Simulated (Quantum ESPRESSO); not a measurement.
The system is SnS.

```
Sn S
1.0
     2.07400   -5.74000    0.00000
     2.07400    5.74000    0.00000
     0.00000    0.00000    4.17700
Sn S
2 2
Direct
  0.12000 0.88000 0.75000
  0.88000 0.12000 0.25000
  0.34900 0.65100 0.75000
  0.65100 0.34900 0.25000
```

Measurements of this composition are mostly on another form, of space group No. 62.

Base run:

```yaml
Program: Quantum ESPRESSO 7.5
Functional: WC
Potentials_or_basis: PseudoDojo 0.4.1 SR PBE standard
Cutoff: 980 eV
Density_cutoff: 3918 eV
k_mesh: 4 × 4 × 4, shifted
Occupations: fermi-dirac, width 0.05 eV
Spin: no spin polarisation
```

Its results: pressure -4.0 GPa; largest force 0.397 eV/Å; electronic dielectric tensor (diagonal) 19.95, 16.79, 25.60.

Q: The run is repeated on the same cell with these changes: functional from WC to LDA; potentials or basis from PseudoDojo 0.4.1 SR PBE standard to PseudoDojo 0.4.1 SR LDA standard. What comes out?

A: Pressure -5.8 GPa; largest force 0.518 eV/Å; electronic dielectric tensor (diagonal) 20.36, 16.79, 26.28.

Caveats: the cell is more than 3 GPa from zero pressure, which shifts response properties; the cell was measured hot, at 905 K; the potentials were made for another functional, which shifts forces and pressure (some runs).

Time and hardware: two timed runs behind this (inputs of 4 atoms) took 16 min of wall time each, on one thread of Intel Xeon Platinum 8259CL (Skylake/Cascade Lake). The hosts were shared with other jobs, which can slow a run.
